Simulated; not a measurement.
## BaAlSiH: input, output and frames of a trajectory

These are results of an electronic-structure code, DFT PBE, scalar-relativistic, plane waves, PAW, not measurements. The runs took a 420 eV cutoff, a shifted (0.5, 0.5, 0.5 steps) 2×2×2 mesh and Fermi–Dirac smearing (0.069 eV). The mesh is coarse. No spin polarisation.

16 atoms, starting at 1.02 times the perfect crystal's volume (space group P3m1, the cell as given, not relaxed at this level); Langevin thermostat and barostat at 800 K (friction 0.005 fs⁻¹), target pressure 0 GPa; 56 steps of 0.25 fs. The run is short and not equilibrated. The steps keep the starting cell's plane waves.

The calculation finished and met its thresholds.

Command:
```bash
dft run input.yaml --threads 4 --pin off --max-ram 5120MiB --backend cpu --events-out ev --progress --plain --runs-dir out
```

Input:
```yaml
crystal:
  lattice:
    - [4.3629318504, 0.0, -5.2974043534]
    - [4.3629318504, 0.0, 5.2974043534]
    - [0.0, -7.5568196349, 0.0]
  atoms:
    - { symbol: Ba, position: [0.749782, 0.750218, 0.5] }
    - { symbol: Ba, position: [0.499782, 0.500218, 1.0] }
    - { symbol: Ba, position: [0.249782, 0.250218, 0.5] }
    - { symbol: Ba, position: [0.999782, 0.000218, 1.0] }
    - { symbol: Al, position: [0.267376, 0.732624, 0.3333333333] }
    - { symbol: Al, position: [0.017376, 0.482624, 0.8333333333] }
    - { symbol: Al, position: [0.767376, 0.232624, 0.3333333333] }
    - { symbol: Al, position: [0.517376, 0.982624, 0.8333333333] }
    - { symbol: Si, position: [0.9788465, 0.5211535, 0.1666666667] }
    - { symbol: Si, position: [0.7288465, 0.2711535, 0.6666666667] }
    - { symbol: Si, position: [0.4788465, 0.0211535, 0.1666666667] }
    - { symbol: Si, position: [0.2288465, 0.7711535, 0.6666666667] }
    - { symbol: H, position: [0.432545, 0.567455, 0.3333333333] }
    - { symbol: H, position: [0.182545, 0.317455, 0.8333333333] }
    - { symbol: H, position: [0.932545, 0.067455, 0.3333333333] }
    - { symbol: H, position: [0.682545, 0.817455, 0.8333333333] }
basis:
  ecutwfc: 420
kpoints:
  mp_grid: { grid: [2, 2, 2], shift: [0.5, 0.5, 0.5] }
hamiltonian:
  xc: pbe
scf:
  occupations: { method: fermi_dirac, width: 0.0689 }
  lower_state_search: "off"
  convergence: { dr2_threshold: 1.0e-07 }
output:
  forces: true
  stress: true
md:
  timestep: 0.25
  n_steps: 56
  ensemble: npt_langevin
  temperature: 800.0
  initial_velocities: maxwell_boltzmann
  seed: 27434
  friction: 0.005
  pressure: 0.0
```

Output (its end):
```
...
Fermi energy:    7.026022 eV
--- Per-component energies (eV) ---
  E_band       = -171.762682
  E_kinetic    = 974.722568
  E_local      = -1314.310844  (includes V_loc(G=0)·N_el)
  E_nonlocal   = 377.686664
  E_hartree    = 425.097065
  E_xc         = -1086.630273
  E_vxc        = -890.290367  (∫ρ·V_xc dr)
  E_paw        = -24825.447853  (= ΣΔE_a)
  E_vpaw       = -169.760072  (= ΣTr[D̂ρ^β])
  E_aug_tail   = -0.004846  (compensation charges beyond the density's cutoff)
  E_ewald      = -3112.842604
  E_smearing   = -0.000209  (= −TS)
  E_closure    = 0.000000  (closes the sum)
  Σ components = -28561.730332   (vs F -28561.730332, Δ=0.00e0)
--- Forces (eV/Å), atoms counted from 1 ---
  atom   1  Ba     0.03212347     0.25116060    -0.22022171
  atom   2  Ba     0.10286473     0.23270108    -0.16558084
  atom   3  Ba     0.33842214    -0.03446672    -0.20358186
  atom   4  Ba    -0.03112819     0.28981102     0.03346816
  atom   5  Al    -0.29652711     0.27211424     0.01096651
  atom   6  Al    -0.47511746     0.24356491     0.29439234
  atom   7  Al    -0.12793572    -0.39062476     0.42944136
  atom   8  Al     0.06294508     0.05492750    -0.22538365
  atom   9  Si     0.73896354    -0.41582960    -0.23537862
  atom  10  Si    -0.29300121     0.35840236     0.02336593
  atom  11  Si     0.14730737    -0.48915082    -0.34215585
  atom  12  Si     0.45321746     0.05752476    -0.17426770
  atom  13  H     -0.16020773     0.06867246     0.10791166
  atom  14  H      0.29305196    -0.00207420     0.04823410
  atom  15  H     -0.57733979     0.17556996    -0.03977329
  atom  16  H     -0.20763585    -0.67229630     0.65855360
  max |Σ_I F_I| component: 9.86e-6 eV/Å
--- Stress (GPa, compression-positive) ---
       -0.656224      -0.012730       0.177137
       -0.012730      -0.838588       0.010727
        0.177137       0.010726      -1.057627
  P = ⅓ Tr σ = -0.8508 GPa (-8.508 kbar)
--- MD trajectory: 56 steps, t = 0.0 → 14.0 fs ---
  final state: T = 421.2 K   F+E_penalty+E_count = -28561.73024815 eV   E_kin = 0.871063 eV
  conserved energy: peak-to-peak 2.144e-4 eV (1.340e-5 eV/atom) over 14.0 fs
  cell: V = 346.4116 Å³ at the end; means of 57 rows, the approach among them: V = 348.0801 Å³, P_inst = -0.5602 GPa
  mean static stress (GPa): xx -0.9124  yy -1.3423  zz -0.5066  yz -0.0381  xz 0.1154  xy -0.0284
  the result is of one more SCF, on plane waves selected at the last cell: its energy does not rank with the rows'
```

Frames along the run (Å, eV/Å; dE is the potential energy from the first frame):

```xyz
16
Lattice="4.363 0.000 -5.297 4.363 0.000 5.297 0.000 -7.557 0.000" Properties=species:S:1:pos:R:3:forces:R:3 pbc="T T T" time_fs=0.00 dE_eV=0.0000 T_K=750
Ba    6.544   -3.778    0.002    0.000    0.084   -0.038
Ba    4.363   -7.557    0.002    0.000    0.085   -0.038
Ba    2.181   -3.778    0.002    0.000    0.084   -0.038
Ba    4.363   -7.557   -5.295    0.000    0.085   -0.038
Al    4.363   -2.519    2.465    0.000    0.026   -0.043
Al    2.181   -6.297    2.465    0.000    0.026   -0.043
Al    4.363   -2.519   -2.833    0.000    0.026   -0.043
Al    6.544   -6.297    2.465    0.000    0.026   -0.043
Si    6.544   -1.259   -2.425    0.000   -0.073    0.073
Si    4.363   -5.038   -2.425    0.000   -0.073    0.073
Si    2.181   -1.259   -2.425    0.000   -0.073    0.073
Si    4.363   -5.038    2.873    0.000   -0.073    0.073
H     4.363   -2.519    0.715    0.000   -0.037    0.007
H     2.181   -6.297    0.715    0.000   -0.037    0.007
H     4.363   -2.519   -4.583    0.000   -0.037    0.007
H     6.544   -6.297    0.715    0.000   -0.037    0.007
16
Lattice="4.363 0.000 -5.297 4.363 0.000 5.297 0.000 -7.556 0.000" Properties=species:S:1:pos:R:3:forces:R:3 pbc="T T T" time_fs=1.25 dE_eV=0.0221 T_K=719
Ba    6.545   -3.774    0.002    0.026    0.111   -0.049
Ba    4.363   -7.558    0.007    0.015    0.124   -0.051
Ba    2.181   -3.780    0.003    0.042    0.048   -0.064
Ba    4.359   -7.560   -5.300   -0.010    0.117   -0.032
Al    4.364   -2.522    2.464   -0.041    0.056   -0.006
Al    2.186   -6.302    2.453   -0.042    0.058    0.089
Al    4.364   -2.513   -2.838   -0.005   -0.020   -0.051
Al    6.546   -6.291    2.457    0.016    0.044    0.332
Si    6.535   -1.254   -2.414    0.099   -0.114    0.060
Si    4.372   -5.039   -2.424   -0.023   -0.019    0.107
Si    2.181   -1.250   -2.422    0.019   -0.132    0.035
Si    4.360   -5.040    2.879    0.006   -0.057    0.075
H     4.364   -2.525    0.718   -0.008   -0.015    0.003
H     2.159   -6.302    0.726    0.058   -0.037   -0.112
H     4.413   -2.522   -4.597   -0.127   -0.016    0.066
H     6.554   -6.246    0.774   -0.023   -0.148   -0.402
16
Lattice="4.362 0.000 -5.297 4.362 0.000 5.297 0.000 -7.556 0.000" Properties=species:S:1:pos:R:3:forces:R:3 pbc="T T T" time_fs=2.25 dE_eV=0.0736 T_K=675
Ba    6.546   -3.770    0.002    0.044    0.129   -0.061
Ba    4.363   -7.559    0.010    0.022    0.153   -0.064
Ba    2.180   -3.781    0.004    0.084    0.015   -0.085
Ba    4.356   -7.562   -5.303   -0.015    0.140   -0.028
Al    4.366   -2.524    2.463   -0.080    0.073    0.027
Al    2.189   -6.305    2.444   -0.074    0.084    0.205
Al    4.363   -2.509   -2.842   -0.004   -0.060   -0.054
Al    6.547   -6.285    2.452    0.024    0.045    0.715
Si    6.527   -1.249   -2.407    0.176   -0.143    0.052
Si    4.379   -5.040   -2.424   -0.037    0.020    0.133
Si    2.181   -1.242   -2.419    0.036   -0.174    0.003
Si    4.357   -5.042    2.884    0.013   -0.042    0.078
H     4.364   -2.530    0.722   -0.011    0.001   -0.008
H     2.144   -6.304    0.734    0.095   -0.038   -0.215
H     4.455   -2.526   -4.605   -0.237    0.012    0.109
H     6.561   -6.205    0.819   -0.035   -0.215   -0.807
16
Lattice="4.362 0.000 -5.296 4.362 0.000 5.296 0.000 -7.554 0.000" Properties=species:S:1:pos:R:3:forces:R:3 pbc="T T T" time_fs=3.50 dE_eV=0.1637 T_K=629
Ba    6.546   -3.765    0.002    0.059    0.144   -0.077
Ba    4.363   -7.559    0.015    0.023    0.184   -0.082
Ba    2.180   -3.783    0.005    0.145   -0.023   -0.113
Ba    4.352   -7.564   -5.307   -0.019    0.161   -0.025
Al    4.368   -2.527    2.463   -0.127    0.100    0.079
Al    2.194   -6.309    2.432   -0.119    0.120    0.331
Al    4.362   -2.503   -2.847   -0.002   -0.113   -0.048
Al    6.547   -6.279    2.444    0.032    0.027    1.193
Si    6.516   -1.243   -2.397    0.275   -0.179    0.041
Si    4.387   -5.041   -2.423   -0.058    0.068    0.158
Si    2.181   -1.233   -2.415    0.053   -0.219   -0.035
Si    4.352   -5.043    2.889    0.028   -0.036    0.076
H     4.365   -2.531    0.730   -0.018    0.008   -0.041
H     2.123   -6.304    0.739    0.142   -0.043   -0.314
H     4.502   -2.533   -4.613   -0.372    0.059    0.151
H     6.567   -6.163    0.862   -0.042   -0.258   -1.294
16
Lattice="4.361 0.000 -5.295 4.361 0.000 5.295 0.000 -7.553 0.000" Properties=species:S:1:pos:R:3:forces:R:3 pbc="T T T" time_fs=4.75 dE_eV=0.2509 T_K=585
Ba    6.546   -3.760    0.002    0.073    0.156   -0.098
Ba    4.362   -7.559    0.019    0.024    0.205   -0.101
Ba    2.179   -3.785    0.006    0.214   -0.063   -0.140
Ba    4.348   -7.566   -5.310   -0.022    0.177   -0.020
Al    4.370   -2.529    2.463   -0.170    0.123    0.128
Al    2.199   -6.313    2.420   -0.164    0.151    0.456
Al    4.361   -2.497   -2.852    0.002   -0.161   -0.035
Al    6.546   -6.271    2.438    0.038    0.005    1.486
Si    6.505   -1.238   -2.387    0.363   -0.216    0.025
Si    4.395   -5.043   -2.421   -0.090    0.112    0.174
Si    2.180   -1.225   -2.410    0.074   -0.255   -0.077
Si    4.347   -5.043    2.893    0.058   -0.034    0.068
H     4.370   -2.537    0.738   -0.037    0.026   -0.075
H     2.101   -6.304    0.742    0.188   -0.047   -0.411
H     4.546   -2.538   -4.619   -0.504    0.110    0.190
H     6.575   -6.126    0.882   -0.049   -0.291   -1.572
16
Lattice="4.360 0.000 -5.294 4.360 0.000 5.294 0.000 -7.551 0.000" Properties=species:S:1:pos:R:3:forces:R:3 pbc="T T T" time_fs=5.75 dE_eV=0.2905 T_K=568
Ba    6.546   -3.755    0.002    0.082    0.170   -0.119
Ba    4.362   -7.559    0.022    0.028    0.217   -0.115
Ba    2.177   -3.786    0.007    0.271   -0.094   -0.160
Ba    4.344   -7.568   -5.313   -0.023    0.189   -0.015
Al    4.371   -2.531    2.462   -0.200    0.139    0.141
Al    2.202   -6.316    2.410   -0.195    0.169    0.546
Al    4.360   -2.493   -2.857    0.005   -0.198   -0.010
Al    6.546   -6.265    2.433    0.046    0.004    1.452
Si    6.497   -1.234   -2.379    0.428   -0.242    0.006
Si    4.401   -5.044   -2.420   -0.119    0.141    0.179
Si    2.179   -1.219   -2.406    0.089   -0.275   -0.113
Si    4.343   -5.045    2.896    0.089   -0.026    0.055
H     4.377   -2.541    0.739   -0.058    0.039   -0.073
H     2.089   -6.305    0.743    0.213   -0.045   -0.474
H     4.576   -2.545   -4.620   -0.597    0.156    0.204
H     6.582   -6.098    0.876   -0.058   -0.345   -1.505
16
Lattice="4.359 0.000 -5.292 4.359 0.000 5.292 0.000 -7.549 0.000" Properties=species:S:1:pos:R:3:forces:R:3 pbc="T T T" time_fs=7.00 dE_eV=0.3114 T_K=560
Ba    6.546   -3.749    0.002    0.087    0.202   -0.146
Ba    4.361   -7.558    0.025    0.036    0.229   -0.127
Ba    2.176   -3.787    0.008    0.339   -0.131   -0.183
Ba    4.340   -7.570   -5.316   -0.030    0.202   -0.010
Al    4.372   -2.533    2.463   -0.233    0.165    0.144
Al    2.205   -6.319    2.399   -0.233    0.187    0.634
Al    4.359   -2.487   -2.861    0.004   -0.245    0.004
Al    6.546   -6.257    2.428    0.053    0.038    1.143
Si    6.486   -1.229   -2.369    0.498   -0.274   -0.023
Si    4.407   -5.045   -2.419   -0.154    0.177    0.175
Si    2.177   -1.210   -2.400    0.110   -0.306   -0.161
Si    4.336   -5.046    2.899    0.139   -0.023    0.035
H     4.383   -2.546    0.740   -0.081    0.054   -0.064
H     2.074   -6.310    0.740    0.241   -0.036   -0.527
H     4.604   -2.555   -4.624   -0.701    0.217    0.241
H     6.588   -6.066    0.845   -0.076   -0.458   -1.135
16
Lattice="4.357 0.000 -5.290 4.357 0.000 5.290 0.000 -7.547 0.000" Properties=species:S:1:pos:R:3:forces:R:3 pbc="T T T" time_fs=8.25 dE_eV=0.3184 T_K=530
Ba    6.545   -3.743    0.002    0.089    0.243   -0.173
Ba    4.360   -7.557    0.029    0.047    0.236   -0.137
Ba    2.175   -3.789    0.009    0.386   -0.156   -0.200
Ba    4.336   -7.570   -5.318   -0.044    0.212   -0.002
Al    4.370   -2.535    2.464   -0.252    0.190    0.135
Al    2.209   -6.322    2.389   -0.280    0.203    0.649
Al    4.357   -2.481   -2.866   -0.005   -0.283    0.026
Al    6.545   -6.247    2.424    0.068    0.085    0.708
Si    6.476   -1.224   -2.359    0.560   -0.308   -0.057
Si    4.412   -5.046   -2.417   -0.188    0.213    0.160
Si    2.175   -1.200   -2.394    0.123   -0.340   -0.208
Si    4.330   -5.046    2.901    0.191   -0.019    0.008
H     4.389   -2.556    0.740   -0.103    0.078   -0.043
H     2.060   -6.317    0.730    0.278   -0.018   -0.506
H     4.621   -2.562   -4.628   -0.767    0.258    0.265
H     6.593   -6.040    0.793   -0.100   -0.593   -0.625
16
Lattice="4.356 0.000 -5.289 4.356 0.000 5.289 0.000 -7.544 0.000" Properties=species:S:1:pos:R:3:forces:R:3 pbc="T T T" time_fs=9.25 dE_eV=0.3298 T_K=535
Ba    6.544   -3.738    0.001    0.089    0.282   -0.193
Ba    4.359   -7.555    0.031    0.058    0.240   -0.144
Ba    2.174   -3.790    0.009    0.412   -0.164   -0.211
Ba    4.334   -7.571   -5.320   -0.051    0.221    0.006
Al    4.369   -2.537    2.465   -0.262    0.211    0.105
Al    2.212   -6.323    2.382   -0.321    0.213    0.617
Al    4.355   -2.476   -2.870   -0.019   -0.310    0.062
Al    6.544   -6.239    2.420    0.075    0.122    0.383
Si    6.468   -1.221   -2.351    0.609   -0.330   -0.089
Si    4.415   -5.047   -2.415   -0.210    0.238    0.143
Si    2.173   -1.192   -2.389    0.128   -0.369   -0.245
Si    4.325   -5.047    2.903    0.242   -0.020   -0.022
H     4.394   -2.563    0.736   -0.125    0.095   -0.002
H     2.055   -6.322    0.717    0.299   -0.008   -0.441
H     4.627   -2.566   -4.626   -0.795    0.279    0.258
H     6.601   -6.023    0.742   -0.127   -0.701   -0.228
16
Lattice="4.354 0.000 -5.287 4.354 0.000 5.287 0.000 -7.542 0.000" Properties=species:S:1:pos:R:3:forces:R:3 pbc="T T T" time_fs=10.50 dE_eV=0.3503 T_K=522
Ba    6.543   -3.733    0.001    0.083    0.317   -0.213
Ba    4.357   -7.554    0.034    0.070    0.241   -0.152
Ba    2.173   -3.791    0.010    0.420   -0.154   -0.218
Ba    4.330   -7.572   -5.323   -0.055    0.233    0.017
Al    4.368   -2.538    2.466   -0.281    0.228    0.071
Al    2.214   -6.325    2.374   -0.367    0.222    0.545
Al    4.353   -2.471   -2.875   -0.044   -0.339    0.130
Al    6.544   -6.230    2.413    0.084    0.145    0.082
Si    6.458   -1.217   -2.342    0.660   -0.356   -0.128
Si    4.419   -5.050   -2.414   -0.241    0.270    0.117
Si    2.171   -1.183   -2.382    0.140   -0.405   -0.287
Si    4.318   -5.048    2.906    0.304   -0.009   -0.062
H     4.394   -2.569    0.731   -0.136    0.110    0.045
H     2.054   -6.324    0.695    0.314   -0.004   -0.327
H     4.626   -2.571   -4.620   -0.792    0.288    0.216
H     6.607   -6.014    0.674   -0.158   -0.789    0.164
16
Lattice="4.353 0.000 -5.285 4.353 0.000 5.285 0.000 -7.539 0.000" Properties=species:S:1:pos:R:3:forces:R:3 pbc="T T T" time_fs=11.75 dE_eV=0.3716 T_K=473
Ba    6.543   -3.727    0.001    0.070    0.323   -0.222
Ba    4.357   -7.553    0.037    0.084    0.240   -0.158
Ba    2.172   -3.793    0.011    0.408   -0.127   -0.218
Ba    4.328   -7.573   -5.325   -0.052    0.250    0.025
Al    4.368   -2.539    2.468   -0.291    0.243    0.045
Al    2.216   -6.328    2.367   -0.406    0.227    0.476
Al    4.351   -2.465   -2.880   -0.072   -0.362    0.228
Al    6.544   -6.220    2.406    0.084    0.139   -0.105
Si    6.450   -1.214   -2.333    0.699   -0.378   -0.165
Si    4.422   -5.053   -2.413   -0.270    0.301    0.084
Si    2.169   -1.173   -2.376    0.146   -0.440   -0.316
Si    4.312   -5.050    2.911    0.365    0.010   -0.104
H     4.396   -2.570    0.729   -0.149    0.108    0.078
H     2.059   -6.327    0.673    0.313    0.002   -0.216
H     4.615   -2.571   -4.609   -0.747    0.269    0.136
H     6.610   -6.019    0.608   -0.181   -0.805    0.432
16
Lattice="4.352 0.000 -5.284 4.352 0.000 5.284 0.000 -7.537 0.000" Properties=species:S:1:pos:R:3:forces:R:3 pbc="T T T" time_fs=12.75 dE_eV=0.3832 T_K=451
Ba    6.543   -3.723    0.000    0.057    0.304   -0.223
Ba    4.356   -7.552    0.039    0.093    0.237   -0.162
Ba    2.172   -3.795    0.012    0.387   -0.092   -0.215
Ba    4.326   -7.574   -5.326   -0.045    0.267    0.029
Al    4.367   -2.540    2.471   -0.294    0.254    0.030
Al    2.218   -6.329    2.362   -0.438    0.234    0.389
Al    4.350   -2.460   -2.884   -0.098   -0.378    0.310
Al    6.544   -6.212    2.400    0.077    0.110   -0.181
Si    6.445   -1.212   -2.326    0.722   -0.393   -0.196
Si    4.424   -5.054   -2.413   -0.283    0.326    0.056
Si    2.168   -1.166   -2.372    0.148   -0.463   -0.332
Si    4.308   -5.051    2.914    0.408    0.029   -0.136
H     4.396   -2.567    0.730   -0.157    0.098    0.092
H     2.067   -6.328    0.650    0.305    0.001   -0.091
H     4.600   -2.566   -4.603   -0.689    0.237    0.068
H     6.610   -6.030    0.563   -0.194   -0.771    0.562
16
Lattice="4.351 0.000 -5.283 4.351 0.000 5.283 0.000 -7.536 0.000" Properties=species:S:1:pos:R:3:forces:R:3 pbc="T T T" time_fs=14.00 dE_eV=0.3886 T_K=421
Ba    6.543   -3.717    0.000    0.032    0.251   -0.220
Ba    4.355   -7.550    0.041    0.103    0.233   -0.166
Ba    2.172   -3.796    0.012    0.338   -0.034   -0.204
Ba    4.324   -7.577   -5.328   -0.031    0.290    0.033
Al    4.366   -2.541    2.474   -0.297    0.272    0.011
Al    2.221   -6.332    2.357   -0.475    0.244    0.294
Al    4.348   -2.454   -2.890   -0.128   -0.391    0.429
Al    6.546   -6.202    2.393    0.063    0.055   -0.225
Si    6.439   -1.209   -2.318    0.739   -0.416   -0.235
Si    4.427   -5.057   -2.414   -0.293    0.358    0.023
Si    2.166   -1.158   -2.368    0.147   -0.489   -0.342
Si    4.304   -5.054    2.918    0.453    0.057   -0.174
H     4.395   -2.557    0.730   -0.160    0.069    0.108
H     2.076   -6.328    0.622    0.293   -0.002    0.048
H     4.570   -2.556   -4.594   -0.577    0.176   -0.040
H     6.610   -6.054    0.518   -0.208   -0.672    0.659
```

Wall time of the runs with 16 atoms in the input: PBE single point, 3.8 s; PBE dynamics run, 2.5 min. They ran on 4 threads (processor not recorded). This isn't a like-for-like benchmark. The program was a development build.
